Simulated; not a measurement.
TlO₃I (R3m) from a database structure, relaxed with r2SCAN+rVV10 in a PAW code. Space group R3m (No. 160), trigonal; a = 6.258 Å, c = 7.863 Å in the conventional setting, 17.78 Å³ an atom. Around Tl lie 12 O at 2.94–3.49 Å; around I lie 3 O at 1.82 Å; around O lie 1 I at 1.82 Å and 4 Tl at 2.94–3.49 Å.

The axes x, y and z are those of this cell:
```yaml
crystal:
  lattice:
    - [3.12909, 1.80658, 2.62087]
    - [-3.12909, 1.80658, 2.62087]
    - [0.00000, -3.61316, 2.62087]
  atoms:
    - { symbol: Tl, position: [0.00451, 0.00451, 0.00451] }
    - { symbol: I, position: [0.50126, 0.50126, 0.50126] }
    - { symbol: O, position: [0.90701, 0.46246, 0.46246] }
    - { symbol: O, position: [0.46246, 0.90701, 0.46246] }
    - { symbol: O, position: [0.46246, 0.46246, 0.90701] }
```

Unstrained: PBE gives a direct gap of 2.669 eV at T. With r2SCAN the gap is 2.984 eV and direct, at T. The HSE06 gap is direct at T: 3.672 eV. Meshes: PBE 6×6×6, r2SCAN 6×6×6, HSE06 4×4×4. Strains are changes of length per length. After each strain the atoms were relaxed again with r2SCAN+rVV10 in this cell and within any symmetry left, so distortions that break it or need a larger cell weren't tested; points keep the names that they have in the unstrained zone. (Simulation; spin polarisation is off.)

(1) Estimate what uniaxial -3.59 % along x, other directions held does to the gap.

(2) Apply isotropic -1.2 % on every length. How far does the gap move, against the unstrained cell?

(3) Estimate what uniaxial -3.45 % along y, other directions held does to the gap.

(4) Order the strained cells by their HSE06 gap, smallest first.
A. uniaxial -3.59 % along x, other directions held
B. isotropic -1.2 % on every length
C. uniaxial -3.45 % along y, other directions held

Answers

(1) PBE: the gap goes from 2.669 to 2.398 eV (-0.271 eV). r2SCAN: the gap goes from 2.984 to 2.698 eV (-0.286 eV). HSE06: the gap goes from 3.672 to 3.362 eV (-0.310 eV).

(2) PBE: the gap goes from 2.669 to 2.505 eV (-0.164 eV). r2SCAN: the gap goes from 2.984 to 2.809 eV (-0.175 eV). HSE06: the gap goes from 3.672 to 3.476 eV (-0.196 eV).

(3) PBE: the gap goes from 2.669 to 2.420 eV (-0.249 eV). r2SCAN: the gap goes from 2.984 to 2.722 eV (-0.262 eV). HSE06: the gap goes from 3.672 to 3.385 eV (-0.287 eV).

(4) A (3.36 eV), C (3.39 eV), B (3.48 eV).

Spin-orbit coupling is left out; in compounds of Pb, Bi, Tl or Hg it can lower a gap by up to about 1 eV, split its edges or invert the bands.

The meshes of the hybrids are coarse, so their gaps aren't converged to the digits shown.

Wall time of the runs with 5 atoms in the input: PBE single point (4 runs), 3.1 to 6.4 s each; r2SCAN single point (4 runs), 7.6 to 14 s each; HSE06 single point (4 runs), 57 to 76 s each. They ran on 4 threads of Arm Neoverse V1. Launch command: `dft run input.yaml --threads 4 --pin off --max-ram 4608MiB --backend cpu --events-out ev --progress --plain --runs-dir out`. The times give a sense of scale, and aren't a controlled comparison. The hosts were shared, and the program was a development build.
